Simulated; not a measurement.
**Defect calculation, host GaN**

Theory: DFT PBE, scalar-relativistic, plane waves, PAW. (420 eV cutoff, 3×3×3 k-mesh, Gaussian smearing of 0.01 eV, collinear spin in charge -1 alone)

Host crystal, relaxed:

```yaml
crystal:
  lattice:
    - [3.21837, 0.00000, 0.00000]
    - [-1.60919, 2.78719, 0.00000]
    - [0.00000, 0.00000, 5.24317]
  atoms:
    - { symbol: Ga, position: [0.66667, 0.33333, 0.49913] }
    - { symbol: Ga, position: [0.33333, 0.66667, 0.99913] }
    - { symbol: N, position: [0.66667, 0.33333, 0.87587] }
    - { symbol: N, position: [0.33333, 0.66667, 0.37587] }
```

Supercell of 12 atoms, rows in host cell vectors: 0 0 1; 1 -1 0; 1 2 0. Atoms relax at the host's cell, keeping the symmetry that the supercell leaves at the site. The cell is small, so energies carry finite-size errors of tenths of an eV. The host's Kohn–Sham gap is 1.71 eV. Atoms are taken from and returned to the elements' standard states. Charged cells are corrected for image charges with the computed static dielectric tensor (mean 10.9) and aligned with the host's potential at far atoms (alignment terms reach 2.49 eV; the program doubts the alignment in some charges, where it is up to 2.49 eV). No band-filling term is added, and the Fermi level counts from the host's valence band top.

The defect is a foreign atom on a N site at (0.667, 0.333, 0.876) of the host cell.

```tsv
charge	E_f at the valence band top (eV)	over the neutral state (eV)	moment (μB)	largest move (Å)	atoms near the site
0	6.37	0.00	0.00	0.48	1 Ga at 2.29 Å, 3 Ga at 2.33 Å
-1	8.26	1.90	0.85	0.44	3 Ga at 2.27 Å, 1 Ga at 2.29 Å
-2	10.79	4.43	0.00	0.42	3 Ga at 2.22 Å, 1 Ga at 2.30 Å
```

Among the charges computed the stable one is 0 at the valence band top and stays so across the gap. In charge -1, -2 the extra carrier would gain by moving to a band edge of the host, so it isn't bound in the gap. In charge 0, -1 the cell has partly filled bands: a level of the defect may be part filled, the carrier may sit in the host's bands, or levels may cross between the k points, so transitions that involve it are doubtful. Fractional moments come from partly filled bands of the small cell.

(1) Which element is it? Judge by the nearest distance in charge 0 and covalent radii.
A. Ga
B. V
C. Os
D. In
E. Mg

Answers

(1) A. The nearest neighbour is Ga at 2.29 Å, and the summed covalent radii with Ga are 2.44 Å for Ga, 2.64 Å for In, 2.63 Å for Mg, 2.66 Å for Os, 2.75 Å for V, so Ga fits best. Bonds can miss such sums by a tenth of an ångström or more.

Cost: 6 of the runs behind this (inputs of 2 to 12 atoms) took 1.7 to 34 s of wall time each (median 16 s), on 1 to 4 threads of Arm Neoverse V1 (where recorded). Of these: PBE single point, 1.7 s on 4 threads; PBE relaxation (3 runs), 12 to 34 s each on 4 threads. Launch command of the longest: `dft run input.yaml --threads 4 --pin off --max-ram 8192MiB --backend cpu --events-out ev --progress --plain --runs-dir out`. Each time covers all that its run computed. Some machines were shared, and the program was a development build.
